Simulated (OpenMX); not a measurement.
**AlAs under changes of volume**

One of the cells (22.675 Å³/atom); the others are scaled copies at fixed shape and fractional positions:

```xyz
2
Lattice="0.0000 2.8304 2.8304 2.8304 0.0000 2.8304 2.8304 2.8304 0.0000" Properties=species:S:1:pos:R:3 pbc="T T T"
As    4.2456    4.2456    4.2456
Al    0.0000    0.0000    0.0000
```

| Property | Result |
| --- | --- |
| Program | OpenMX 3.8.5 |
| Functional | PBE |
| Potentials or basis | OpenMX 2013 PBE set, As7.0-s3p2d1, Al7.0-s2p1d1, fixed grid of 45 × 45 × 45 points |
| k mesh | 9 × 9 × 9 |
| Occupations | fermi-dirac, width 0.05 eV |
| Spin | no spin polarisation |

| volume (Å³/atom) | energy over the lowest point (meV/atom) | gap on the mesh (eV) |
| --- | --- | --- |
| 21.314 | 75.11 | 1.95 |
| 21.768 | 50.77 | 1.99 |
| 22.221 | 31.94 | 2.04 |
| 22.675 | 17.85 | 2.08 |
| 23.128 | 8.05 | 2.06 |
| 23.582 | ? | ? |
| 24.035 | 0.00 | 1.73 |

What does the run at 23.582 Å³/atom give?

Energy over the lowest point 2.27 meV/atom; gap on the mesh 1.89 eV.

Worked out: A Birch-Murnaghan fit of order 3 (a polynomial in V^(-2/3)) to the other rows has its minimum at 24.12 Å³/atom, just outside them, with B0 = V·E''(V) = 59 GPa and B' = 4.4. It gives 2.26 meV/atom at 23.582 Å³/atom, against the run's 2.27. A parabola through the other rows of the gap, of slope -6.82 eV per unit of ln V there, gives 1.90 eV, against the run's 1.89.

Energies are extrapolated to zero smearing.

Caveats: the basis has few d functions beyond the semicore shells, which can make volumes several per cent too large; an odd mesh through Γ misses points on the zone boundary, where band edges often lie; the basis of atomic orbitals isn't converged, which shifts pressures, moduli and gaps. Spin-orbit coupling on As is left out.

Run times: 7 timed runs behind this (PBE single point; inputs of 2 atoms) took 40 to 49 s of wall time each (median 46 s), on one thread of Arm Neoverse V1. Launch command: `openmx AlAs.dat -nt 1 > AlAs.std`. The hosts were shared with other jobs, which can slow a run.
